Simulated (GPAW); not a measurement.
# MnPt3 (Pm-3m) in GPAW: further runs

The runs below take MnPt3 through relaxation of cell and atoms, with PBEsol.

Program: GPAW 26.7.0. These are calculated values, not measurements. Logs are shortened: lines on timing, memory, paths and dates and some standing lists are left out, and cuts for length are marked. The log counts tension as positive stress, the text compression.

**1. The structure**

The structure is cubic, space group Pm-3m (No. 221). Conventional cell: a = 3.900 Å, b = 3.900 Å, c = 3.900 Å, α = 90.00°, β = 90.00°, γ = 90.00°. Around Pt (site symmetry 4/mmm) lie 8 Pt at 2.76 Å and 4 Mn at 2.76 Å. Mn (site symmetry m-3m) has 12 Pt at 2.76 Å as nearest neighbours.

**2. Relaxation of cell and atoms, PBEsol, collinear spin, ferromagnetic start**

run.py reads:

```python
from ase import Atoms
from ase.filters import FrechetCellFilter
from ase.io import write
from ase.optimize import BFGS
from gpaw import GPAW, PW, setup_paths

setup_paths.insert(0, '.')

atoms = Atoms(['Pt', 'Pt', 'Pt', 'Mn'],
              cell=[[3.9, 0.0, 0.0],
                    [0.0, 3.9, 0.0],
                    [0.0, 0.0, 3.9]],
              scaled_positions=[[0.5, 0.5, 0.0],
                                [0.5, 0.0, 0.5],
                                [0.0, 0.5, 0.5],
                                [0.0, 0.0, 0.0]],
              pbc=True)
atoms.set_initial_magnetic_moments([0.0, 0.0, 0.0, 4.0])

calc = GPAW(mode=PW(600),
            xc='PBEsol',
            kpts={'size': (5, 5, 5), 'gamma': True},
            occupations={'name': 'fermi-dirac', 'width': 0.05},
            nbands=54,
            convergence={'density': 1e-05, 'forces': 0.0001},
            maxiter=150,
            txt='gpaw.txt')
atoms.calc = calc
opt = BFGS(FrechetCellFilter(atoms), trajectory='relax.traj', logfile='-')
done = opt.run(fmax=0.02, steps=60)
calc.write('gs.gpw')
write('result.traj', atoms)
print('Converged:', done)
print('Cell:', atoms.cell.cellpar().round(4))
print('Volume:', round(atoms.get_volume(), 4))
print(atoms.get_scaled_positions().round(5))
```

Potentials or basis: PAW data sets generated in the run's folder for this functional, pw.

Launch:

```
$ gpaw-setup -f PBEsol Mn Pt
$ OMP_NUM_THREADS=1 python run.py
```

gpaw.txt:

```text
__  _  _
 | _ |_)|_||  |
 |__||  | ||/\| - 26.7.0

Input parameters:
  mode=PW(ecut=600.0),
  convergence={'density': 1e-05, 'forces': 0.0001},
  kpts=MonkhorstPack(size=(5, 5, 5), gamma=True),
  maxiter=150,
  nbands=54,
  occupations=Occupations(name='fermi-dirac', width=0.05),
  xc=XC(name='PBEsol')

Diagonalizing LCAO Hamiltonian
Converting LCAO to pw mode
   .---------.
  /|         |
 * |         |
 | |         |
 |Pt         |
 | .--Pt-----.
 |/    Pt   /
 Mn--------*

Atoms  # Å, Bohr magnetons
|   | symbol |        x |        y |        z |    initial magnetic moments |
|---|--------|----------|----------|----------|-----------------------------|
| 0 |     Pt | 1.950000 | 1.950000 | 0.000000 | ( 0.0000,  0.0000,  0.0000) |
| 1 |     Pt | 1.950000 | 0.000000 | 1.950000 | ( 0.0000,  0.0000,  0.0000) |
| 2 |     Pt | 0.000000 | 1.950000 | 1.950000 | ( 0.0000,  0.0000,  0.0000) |
| 3 |     Mn | 0.000000 | 0.000000 | 0.000000 | ( 0.0000,  0.0000,  4.0000) |

Unit cell  # Å
| periodic |        x |        y |        z |  lengths |    angles |
|----------|----------|----------|----------|----------|-----------|
|      yes | 3.900000 | 0.000000 | 0.000000 | 3.900000 | 90.000000 |
|      yes | 0.000000 | 3.900000 | 0.000000 | 3.900000 | 90.000000 |
|      yes | 0.000000 | 0.000000 | 3.900000 | 3.900000 | 90.000000 |

Number of symmetries: 48
Symmetry operations  # r_c * U_cc + t_c -> r_c
|    | kind |            matrix            |
|----|------|------------------------------|
|  0 |  E   |  1, 0, 0,  0, 1, 0,  0, 0, 1 |
|  1 |  σ   |  1, 0, 0,  0, 1, 0,  0, 0,-1 |
|  2 |  σ   |  1, 0, 0,  0, 0, 1,  0, 1, 0 |
|  3 |  C4  |  1, 0, 0,  0, 0, 1,  0,-1, 0 |
|  4 |  C4  |  1, 0, 0,  0, 0,-1,  0, 1, 0 |
|  5 |  σ   |  1, 0, 0,  0, 0,-1,  0,-1, 0 |
|  6 |  σ   |  1, 0, 0,  0,-1, 0,  0, 0, 1 |
|  7 |  C2  |  1, 0, 0,  0,-1, 0,  0, 0,-1 |
|  8 |  σ   |  0, 1, 0,  1, 0, 0,  0, 0, 1 |
|  9 |  C2  |  0, 1, 0,  1, 0, 0,  0, 0,-1 |
| 10 |  C3  |  0, 1, 0,  0, 0, 1,  1, 0, 0 |
| 11 |  S6  |  0, 1, 0,  0, 0, 1, -1, 0, 0 |
| 12 |  S6  |  0, 1, 0,  0, 0,-1,  1, 0, 0 |
| 13 |  C3  |  0, 1, 0,  0, 0,-1, -1, 0, 0 |
| 14 |  C4  |  0, 1, 0, -1, 0, 0,  0, 0, 1 |
| 15 |  S4  |  0, 1, 0, -1, 0, 0,  0, 0,-1 |
| 16 |  C3  |  0, 0, 1,  1, 0, 0,  0, 1, 0 |
| 17 |  S6  |  0, 0, 1,  1, 0, 0,  0,-1, 0 |
| 18 |  σ   |  0, 0, 1,  0, 1, 0,  1, 0, 0 |
| 19 |  C4  |  0, 0, 1,  0, 1, 0, -1, 0, 0 |
| 20 |  C2  |  0, 0, 1,  0,-1, 0,  1, 0, 0 |
| 21 |  S4  |  0, 0, 1,  0,-1, 0, -1, 0, 0 |
| 22 |  S6  |  0, 0, 1, -1, 0, 0,  0, 1, 0 |
| 23 |  C3  |  0, 0, 1, -1, 0, 0,  0,-1, 0 |
| 24 |  S6  |  0, 0,-1,  1, 0, 0,  0, 1, 0 |
| 25 |  C3  |  0, 0,-1,  1, 0, 0,  0,-1, 0 |
| 26 |  C4  |  0, 0,-1,  0, 1, 0,  1, 0, 0 |
| 27 |  σ   |  0, 0,-1,  0, 1, 0, -1, 0, 0 |
| 28 |  S4  |  0, 0,-1,  0,-1, 0,  1, 0, 0 |
| 29 |  C2  |  0, 0,-1,  0,-1, 0, -1, 0, 0 |
| 30 |  C3  |  0, 0,-1, -1, 0, 0,  0, 1, 0 |
| 31 |  S6  |  0, 0,-1, -1, 0, 0,  0,-1, 0 |
| 32 |  C4  |  0,-1, 0,  1, 0, 0,  0, 0, 1 |
| 33 |  S4  |  0,-1, 0,  1, 0, 0,  0, 0,-1 |
[... 205 lines left out ...]
|         24 |         9.400 |     1.000 |        10.034 |     1.000 |
|         25 |        10.619 |     0.999 |        11.184 |     0.008 |
|         26 |        10.619 |     0.999 |        11.665 |     0.000 |
|         27 |        10.842 |     0.886 |        11.665 |     0.000 |
|         28 |        10.842 |     0.886 |        11.665 |     0.000 |
|         29 |        10.842 |     0.886 |        12.944 |     0.000 |
|         30 |        11.062 |     0.086 |        12.944 |     0.000 |
|         31 |        11.524 |     0.000 |        12.944 |     0.000 |
|         32 |        11.524 |     0.000 |        13.161 |     0.000 |
|         33 |        11.524 |     0.000 |        13.161 |     0.000 |
|         34 |        12.717 |     0.000 |        13.577 |     0.000 |
|        ... |               |           |               |           |
|         53 |        32.101 |     0.000 |        32.734 |     0.000 |

No gap
No difference between direct/indirect transitions

Stress tensor  # eV/Ang^3
|        x |        y |        z |
|----------|----------|----------|
| 0.028288 | 0.000000 | 0.000000 |
| 0.000000 | 0.028288 | 0.000000 |
| 0.000000 | 0.000000 | 0.028288 |

Forces  # eV/Ang
|        x |        y |        z |
|----------|----------|----------|
| -0.00000 | -0.00000 |  0.00000 |  # Pt   0
|  0.00000 | -0.00000 | -0.00000 |  # Pt   1
| -0.00000 |  0.00000 |  0.00000 |  # Pt   2
| -0.00000 | -0.00000 | -0.00000 |  # Mn   3

Interpolating wave functions to new cell
   .---------.
  /|         |
 * |         |
 |Pt         |
 | |  Pt     |
 | .---------.
 |/    Pt   /
 Mn--------*

Atoms  # Å, Bohr magnetons
|   | symbol |         x |         y |         z |    initial magnetic moments |
|---|--------|-----------|-----------|-----------|-----------------------------|
| 0 |     Pt |  1.947081 |  1.947081 |  0.000000 | ( 0.0000,  0.0000,  0.1397) |
| 1 |     Pt |  1.947081 | -0.000000 |  1.947081 | ( 0.0000,  0.0000,  0.1397) |
| 2 |     Pt | -0.000000 |  1.947081 |  1.947081 | ( 0.0000,  0.0000,  0.1397) |
| 3 |     Mn | -0.000000 | -0.000000 | -0.000000 | ( 0.0000,  0.0000,  3.5970) |

Unit cell  # Å
| periodic |        x |        y |        z |  lengths |    angles |
|----------|----------|----------|----------|----------|-----------|
|      yes | 3.894161 | 0.000000 | 0.000000 | 3.894161 | 90.000000 |
|      yes | 0.000000 | 3.894161 | 0.000000 | 3.894161 | 90.000000 |
|      yes | 0.000000 | 0.000000 | 3.894161 | 3.894161 | 90.000000 |

Number of symmetries: 48
Symmetry operations  # r_c * U_cc + t_c -> r_c
|    | kind |            matrix            |
|----|------|------------------------------|
|  0 |  E   |  1, 0, 0,  0, 1, 0,  0, 0, 1 |
|  1 |  σ   |  1, 0, 0,  0, 1, 0,  0, 0,-1 |
|  2 |  σ   |  1, 0, 0,  0, 0, 1,  0, 1, 0 |
|  3 |  C4  |  1, 0, 0,  0, 0, 1,  0,-1, 0 |
|  4 |  C4  |  1, 0, 0,  0, 0,-1,  0, 1, 0 |
|  5 |  σ   |  1, 0, 0,  0, 0,-1,  0,-1, 0 |
|  6 |  σ   |  1, 0, 0,  0,-1, 0,  0, 0, 1 |
|  7 |  C2  |  1, 0, 0,  0,-1, 0,  0, 0,-1 |
|  8 |  σ   |  0, 1, 0,  1, 0, 0,  0, 0, 1 |
|  9 |  C2  |  0, 1, 0,  1, 0, 0,  0, 0,-1 |
| 10 |  C3  |  0, 1, 0,  0, 0, 1,  1, 0, 0 |
| 11 |  S6  |  0, 1, 0,  0, 0, 1, -1, 0, 0 |
| 12 |  S6  |  0, 1, 0,  0, 0,-1,  1, 0, 0 |
| 13 |  C3  |  0, 1, 0,  0, 0,-1, -1, 0, 0 |
| 14 |  C4  |  0, 1, 0, -1, 0, 0,  0, 0, 1 |
| 15 |  S4  |  0, 1, 0, -1, 0, 0,  0, 0,-1 |
| 16 |  C3  |  0, 0, 1,  1, 0, 0,  0, 1, 0 |
| 17 |  S6  |  0, 0, 1,  1, 0, 0,  0,-1, 0 |
| 18 |  σ   |  0, 0, 1,  0, 1, 0,  1, 0, 0 |
| 19 |  C4  |  0, 0, 1,  0, 1, 0, -1, 0, 0 |
| 20 |  C2  |  0, 0, 1,  0,-1, 0,  1, 0, 0 |
| 21 |  S4  |  0, 0, 1,  0,-1, 0, -1, 0, 0 |
| 22 |  S6  |  0, 0, 1, -1, 0, 0,  0, 1, 0 |
| 23 |  C3  |  0, 0, 1, -1, 0, 0,  0,-1, 0 |
| 24 |  S6  |  0, 0,-1,  1, 0, 0,  0, 1, 0 |
| 25 |  C3  |  0, 0,-1,  1, 0, 0,  0,-1, 0 |
| 26 |  C4  |  0, 0,-1,  0, 1, 0,  1, 0, 0 |
| 27 |  σ   |  0, 0,-1,  0, 1, 0, -1, 0, 0 |
| 28 |  S4  |  0, 0,-1,  0,-1, 0,  1, 0, 0 |
| 29 |  C2  |  0, 0,-1,  0,-1, 0, -1, 0, 0 |
| 30 |  C3  |  0, 0,-1, -1, 0, 0,  0, 1, 0 |
| 31 |  S6  |  0, 0,-1, -1, 0, 0,  0,-1, 0 |
| 32 |  C4  |  0,-1, 0,  1, 0, 0,  0, 0, 1 |
| 33 |  S4  |  0,-1, 0,  1, 0, 0,  0, 0,-1 |
[... 199 lines left out ...]
|         24 |         9.475 |     1.000 |        10.105 |     1.000 |
|         25 |        10.702 |     0.998 |        11.265 |     0.008 |
|         26 |        10.702 |     0.998 |        11.750 |     0.000 |
|         27 |        10.930 |     0.868 |        11.750 |     0.000 |
|         28 |        10.930 |     0.868 |        11.750 |     0.000 |
|         29 |        10.930 |     0.868 |        13.020 |     0.000 |
|         30 |        11.144 |     0.084 |        13.020 |     0.000 |
|         31 |        11.610 |     0.000 |        13.020 |     0.000 |
|         32 |        11.610 |     0.000 |        13.239 |     0.000 |
|         33 |        11.610 |     0.000 |        13.239 |     0.000 |
|         34 |        12.795 |     0.000 |        13.656 |     0.000 |
|        ... |               |           |               |           |
|         53 |        32.249 |     0.000 |        32.879 |     0.000 |

No gap
No difference between direct/indirect transitions

Stress tensor  # eV/Ang^3
|        x |        y |        z |
|----------|----------|----------|
| 0.022290 | 0.000000 | 0.000000 |
| 0.000000 | 0.022290 | 0.000000 |
| 0.000000 | 0.000000 | 0.022290 |

Forces  # eV/Ang
|        x |        y |        z |
|----------|----------|----------|
|  0.00000 |  0.00000 |  0.00000 |  # Pt   0
| -0.00000 |  0.00000 |  0.00000 |  # Pt   1
| -0.00000 |  0.00000 |  0.00000 |  # Pt   2
| -0.00000 | -0.00000 | -0.00000 |  # Mn   3

Interpolating wave functions to new cell

         Pt
            Pt
              Pt
       Mn

Atoms  # Å, Bohr magnetons
|   | symbol |         x |         y |         z |    initial magnetic moments |
|---|--------|-----------|-----------|-----------|-----------------------------|
| 0 |     Pt |  1.936495 |  1.936495 | -0.000000 | ( 0.0000,  0.0000,  0.1386) |
| 1 |     Pt |  1.936495 | -0.000000 |  1.936495 | ( 0.0000,  0.0000,  0.1386) |
| 2 |     Pt | -0.000000 |  1.936495 |  1.936495 | ( 0.0000,  0.0000,  0.1386) |
| 3 |     Mn |  0.000000 |  0.000000 |  0.000000 | ( 0.0000,  0.0000,  3.5849) |

Unit cell  # Å
| periodic |         x |         y |         z |  lengths |    angles |
|----------|-----------|-----------|-----------|----------|-----------|
|      yes |  3.872991 | -0.000000 | -0.000000 | 3.872991 | 90.000000 |
|      yes | -0.000000 |  3.872991 | -0.000000 | 3.872991 | 90.000000 |
|      yes | -0.000000 | -0.000000 |  3.872991 | 3.872991 | 90.000000 |

Number of symmetries: 48
Symmetry operations  # r_c * U_cc + t_c -> r_c
|    | kind |            matrix            |
|----|------|------------------------------|
|  0 |  E   |  1, 0, 0,  0, 1, 0,  0, 0, 1 |
|  1 |  σ   |  1, 0, 0,  0, 1, 0,  0, 0,-1 |
|  2 |  σ   |  1, 0, 0,  0, 0, 1,  0, 1, 0 |
|  3 |  C4  |  1, 0, 0,  0, 0, 1,  0,-1, 0 |
|  4 |  C4  |  1, 0, 0,  0, 0,-1,  0, 1, 0 |
|  5 |  σ   |  1, 0, 0,  0, 0,-1,  0,-1, 0 |
|  6 |  σ   |  1, 0, 0,  0,-1, 0,  0, 0, 1 |
|  7 |  C2  |  1, 0, 0,  0,-1, 0,  0, 0,-1 |
|  8 |  σ   |  0, 1, 0,  1, 0, 0,  0, 0, 1 |
|  9 |  C2  |  0, 1, 0,  1, 0, 0,  0, 0,-1 |
| 10 |  C3  |  0, 1, 0,  0, 0, 1,  1, 0, 0 |
| 11 |  S6  |  0, 1, 0,  0, 0, 1, -1, 0, 0 |
| 12 |  S6  |  0, 1, 0,  0, 0,-1,  1, 0, 0 |
| 13 |  C3  |  0, 1, 0,  0, 0,-1, -1, 0, 0 |
| 14 |  C4  |  0, 1, 0, -1, 0, 0,  0, 0, 1 |
| 15 |  S4  |  0, 1, 0, -1, 0, 0,  0, 0,-1 |
| 16 |  C3  |  0, 0, 1,  1, 0, 0,  0, 1, 0 |
| 17 |  S6  |  0, 0, 1,  1, 0, 0,  0,-1, 0 |
| 18 |  σ   |  0, 0, 1,  0, 1, 0,  1, 0, 0 |
| 19 |  C4  |  0, 0, 1,  0, 1, 0, -1, 0, 0 |
| 20 |  C2  |  0, 0, 1,  0,-1, 0,  1, 0, 0 |
| 21 |  S4  |  0, 0, 1,  0,-1, 0, -1, 0, 0 |
| 22 |  S6  |  0, 0, 1, -1, 0, 0,  0, 1, 0 |
| 23 |  C3  |  0, 0, 1, -1, 0, 0,  0,-1, 0 |
| 24 |  S6  |  0, 0,-1,  1, 0, 0,  0, 1, 0 |
| 25 |  C3  |  0, 0,-1,  1, 0, 0,  0,-1, 0 |
| 26 |  C4  |  0, 0,-1,  0, 1, 0,  1, 0, 0 |
| 27 |  σ   |  0, 0,-1,  0, 1, 0, -1, 0, 0 |
| 28 |  S4  |  0, 0,-1,  0,-1, 0,  1, 0, 0 |
| 29 |  C2  |  0, 0,-1,  0,-1, 0, -1, 0, 0 |
| 30 |  C3  |  0, 0,-1, -1, 0, 0,  0, 1, 0 |
| 31 |  S6  |  0, 0,-1, -1, 0, 0,  0,-1, 0 |
| 32 |  C4  |  0,-1, 0,  1, 0, 0,  0, 0, 1 |
| 33 |  S4  |  0,-1, 0,  1, 0, 0,  0, 0,-1 |
[... 190 lines left out ...]
Fermi level: 11.320
Eigenvalues  # (at kpt = [0.000, 0.000, 0.000])
| band index |      eig [eV] | occ [0-1] |      eig [eV] | occ [0-1] |
|------------|---------------|-----------|---------------|-----------|
|          0 |       -69.296 |     1.000 |       -65.355 |     1.000 |
|        ... |               |           |               |           |
|         20 |         7.932 |     1.000 |         8.586 |     1.000 |
|         21 |         7.932 |     1.000 |         8.586 |     1.000 |
|         22 |         7.932 |     1.000 |         8.586 |     1.000 |
|         23 |         9.749 |     1.000 |        10.371 |     1.000 |
|         24 |         9.749 |     1.000 |        10.371 |     1.000 |
|         25 |        11.008 |     0.998 |        11.566 |     0.007 |
|         26 |        11.008 |     0.998 |        12.065 |     0.000 |
|         27 |        11.254 |     0.790 |        12.065 |     0.000 |
|         28 |        11.254 |     0.790 |        12.065 |     0.000 |
|         29 |        11.254 |     0.790 |        13.301 |     0.000 |
|         30 |        11.445 |     0.076 |        13.301 |     0.000 |
|         31 |        11.925 |     0.000 |        13.301 |     0.000 |
|         32 |        11.925 |     0.000 |        13.525 |     0.000 |
|         33 |        11.925 |     0.000 |        13.525 |     0.000 |
|         34 |        13.081 |     0.000 |        13.944 |     0.000 |
|        ... |               |           |               |           |
|         53 |        32.789 |     0.000 |        33.413 |     0.000 |

No gap
No difference between direct/indirect transitions

Stress tensor  # eV/Ang^3
|         x |         y |         z |
|-----------|-----------|-----------|
| -0.001009 |  0.000000 |  0.000000 |
|  0.000000 | -0.001009 |  0.000000 |
|  0.000000 |  0.000000 | -0.001009 |

Forces  # eV/Ang
|        x |        y |        z |
|----------|----------|----------|
|  0.00000 |  0.00000 |  0.00000 |  # Pt   0
| -0.00000 |  0.00000 |  0.00000 |  # Pt   1
| -0.00000 | -0.00000 |  0.00000 |  # Pt   2
| -0.00000 | -0.00000 | -0.00000 |  # Mn   3

# Writing to gs.gpw (mode='')
```

Run time: 3.1 min. Hardware: 1 thread of Arm Neoverse V1, shared host; peak memory 0.25 GiB.

What came out:

* Free energy: -33.4127 eV
* Relaxed volume: 14.52 Å³/atom
* Relaxed cell: a = 3.873 Å, b = 3.873 Å, c = 3.873 Å, α = 90.00°, β = 90.00°, γ = 90.00°
* Space group after relaxing (to 0.05 Å): Pm-3m (No. 221)
* Energy gained by relaxing: 4.4 meV/atom
* Ionic steps: 3
* Pressure after relaxing: 0.2 GPa
* Band gap on the k mesh: none (metal or under the smearing width)
* Net moment: 4.08 μB per cell
* Site moments: Pt +0.14; Mn +3.54 μB

Step by step:
```tsv
step	energy change (eV)	largest force (eV/Å)	pressure (GPa)	volume (Å³)
1	0.0000	0.0000	-4.53	59.32
2	-0.0068	0.0000	-3.57	59.05
3	-0.0175	0.0000	0.16	58.10
```

Final structure:
```
CELL_PARAMETERS angstrom
3.87299 0.00000 0.00000
0.00000 3.87299 0.00000
0.00000 0.00000 3.87299
ATOMIC_POSITIONS crystal
Pt 0.50000 0.50000 0.00000
Pt 0.50000 0.00000 0.50000
Pt 0.00000 0.50000 0.50000
Mn 0.00000 0.00000 0.00000
```

Levels at points of the mesh, in eV from the Fermi level:
Spin up:
```tsv
k point	band 30	band 31	band 32	band 33	band 34	band 35	band 36	band 37
(0.00, 0.00, 0.00)	-0.07	0.12	0.61	0.61	0.61	1.76	1.76	1.76
```
Spin down:
| k point | band 27 | band 28 | band 29 | band 30 | band 31 | band 32 |
| --- | --- | --- | --- | --- | --- | --- |
| (0.00, 0.00, 0.00) | 0.75 | 0.75 | 0.75 | 1.98 | 1.98 | 1.98 |

Caveat: each step starts from the last one's moments, so a moment once lost doesn't come back; the real-space grid changes only in steps as the cell moves.

(Part 1 of 2 ends here.)
